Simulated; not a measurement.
## Structures of ZrAs$_{2}$: which is lowest?

Plane-wave DFT with scalar-relativistic PAW potentials, cutoff 420 eV, Γ-centred meshes chosen by cell and gap, Gaussian smearing with energies taken to zero width. Every cell was relaxed (cell and atoms) in a run of its own, within the symmetry of its start. Functional: PBE.

Relaxed structures (starts from databases or built by putting these elements on another compound's sites):
A. I4/mmm, 3 atoms in the computed cell, a = 5.002 Å, c = 5.445 Å; sites (symmetry × multiplicity) Zr 4/mmm × 2, As -4m2 × 4; start: built
B. Pnma, 12 atoms in the computed cell, a = 6.846 Å, b = 3.717 Å, c = 9.122 Å; sites (symmetry × multiplicity) Zr .m. × 4, As .m. × 4 + .m. × 4; start: database

Question: Rank them by energy. Could pressure change the order?

Answer:
| structure | group | E − E(lowest) (meV/atom) | V (Å³/atom) | gap on mesh (eV) |
| --- | --- | --- | --- | --- |
| B | Pnma | 0.0 | 19.35 | 0.00 |
| A | I4/mmm | 403 | 22.70 | 0.00 |

B is lowest, 403 meV/atom under A. The lowest is also the densest of these, so pressure wouldn't bring one of the others in at first order. Other structures may lie lower than all of these, and vibrations aren't counted.

Of two timed runs behind this (PBE cell relaxation; inputs of 3 to 12 atoms), the shorter took 1.8 min of wall time and the longer 12 min, on one thread of AMD EPYC 7R43 (Zen 3) or Arm Neoverse V1. The hosts were shared, so the times are rough. The program was a development build.
